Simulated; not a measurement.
# H8PtO6, one structure, two calculations

Cell: a computed structure from the Materials Project (it need not be an observed phase), atoms as given.

```cif
data_structure
_symmetry_space_group_name_H-M 'P 1'
_symmetry_Int_Tables_number 1
_cell_length_a 5.5729
_cell_length_b 5.5783
_cell_length_c 7.3371
_cell_angle_alpha 87.968
_cell_angle_beta 87.114
_cell_angle_gamma 82.961
_cell_volume 225.99
loop_
_atom_site_label
_atom_site_type_symbol
_atom_site_fract_x
_atom_site_fract_y
_atom_site_fract_z
_atom_site_occupancy
H1 H 0.60082 0.92622 0.82591 1
H2 H 0.10803 0.36855 0.64805 1
H3 H 0.86516 0.24644 0.74405 1
H4 H 0.37291 0.12884 0.14537 1
H5 H 0.52216 0.85172 0.15255 1
H6 H 0.12717 0.75010 0.24444 1
H7 H 0.15923 0.47840 0.33851 1
H8 H 0.54862 0.54407 0.00630 1
H9 H 0.42416 0.46112 0.51060 1
H10 H 0.41046 0.24266 0.90151 1
H11 H 0.75466 0.60767 0.62039 1
H12 H 0.79042 0.63753 0.40668 1
H13 H 0.14563 0.82939 0.79740 1
H14 H 0.04400 0.97736 0.51891 1
H15 H 0.97195 0.04260 0.02035 1
H16 H 0.82722 0.15540 0.28641 1
Pt17 Pt 0.49175 0.01549 0.49656 1
Pt18 Pt 0.00206 0.49187 0.00007 1
O19 O 0.58320 0.07964 0.75023 1
O20 O 0.95460 0.39433 0.73934 1
O21 O 0.39983 0.96425 0.23078 1
O22 O 0.04368 0.60039 0.25943 1
O23 O 0.66095 0.67052 0.00070 1
O24 O 0.30323 0.34864 0.49199 1
O25 O 0.34584 0.32494 0.01702 1
O26 O 0.66407 0.66400 0.50862 1
O27 O 0.12999 0.80854 0.93425 1
O28 O 0.18315 0.87238 0.57702 1
O29 O 0.86341 0.18331 0.07755 1
O30 O 0.80922 0.14412 0.42611 1
```

Sites (sets of like atoms) are named by element and the number of their first atom in this list.

First run. Method: Kohn–Sham DFT, PBE, plane waves and PAW, scalar-relativistic, 420 eV cutoff, Γ-centred 4×4×3 k-points, Fermi–Dirac smearing 0.02 eV.

```
site  atom  V_zz (10²¹ V/m²)     η
  H4     4              0.96  0.37
  H9     9              3.27  0.07
Pt17    17             -27.9  0.81
Pt18    18              37.5  0.40
 O19    19            -13.85  0.70
 O20    20            -11.66  0.15
 O21    21            -10.87  0.29
 O22    22            -10.42  0.27
 O24    24            -11.36  0.61
 O25    25            -10.63  0.77
 O26    26            -12.05  0.31
 O27    27            -13.35  0.70
 O28    28            -12.53  0.71
 O29    29            -12.49  0.78
```

Second run. The same atoms and settings, except that the functional is r2SCAN and the cutoff is 500 eV.

Problem. Given the first result, estimate the second.

Solution. 

```csv
site,atom,V_zz,η,change of V_zz
H4,4,0.85,0.42,-0.11
H9,9,3.19,0.08,-0.08
Pt17,17,-27.9,0.79,+0.02
Pt18,18,37.2,0.41,-0.26
O19,19,-14.23,0.68,-0.38
O20,20,-11.89,0.18,-0.23
O21,21,-11.10,0.27,-0.23
O22,22,-10.66,0.31,-0.24
O24,24,-11.52,0.60,-0.16
O25,25,-10.96,0.74,-0.33
O26,26,-12.36,0.35,-0.31
O27,27,-13.66,0.69,-0.31
O28,28,-12.94,0.69,-0.41
O29,29,-12.86,0.77,-0.37
```

The largest change of V_zz is on O28, from -12.53 to -12.94. The whole tensor moves most on Pt18, by 0.96 along its most changed direction. In per cent, |V_zz| changes by -11 to -3 on H, -1 to 0 on Pt, +1 to +3 on O (all sites that start above 0.5). The table leaves out 16 of the 30 sites, with |V_zz| up to 12.31; their tensors move by 0.32 at most along any direction. The statements above cover all sites.

Spin–orbit coupling is left out, which by the program's warning shifts gradients at and beside heavy atoms such as Pt by some per cent, and by up to a factor of two. The lattice is static: at room temperature water may turn and average the couplings of its hydrogen.
For the first run: The largest force is 0.3 eV/Å, so the atoms aren't at the calculated equilibrium and relaxing them would move these values.
For the second run: At this cell the r2SCAN pressure is -6 GPa, so with r2SCAN the cell would shrink if it were relaxed. The entry's cell may itself be off. The largest force is 0.7 eV/Å, so the atoms aren't at the calculated equilibrium and relaxing them would move these values. With these PAW files V_zz is typically within 2 to 3 % of all-electron values, but misses above 10 % occur on Pt.

Of two timed runs behind this (inputs of 30 atoms), the shorter took 37 s of wall time and the longer 70 s, on one thread of Intel Xeon 6975P-C (Granite Rapids). Launch command: `dft run input.yaml --threads 1 --pin off --max-ram 2560MiB --backend cpu --events-out ev --progress --plain --runs-dir out`. The hosts were shared, so the times are rough. The program was a development build.
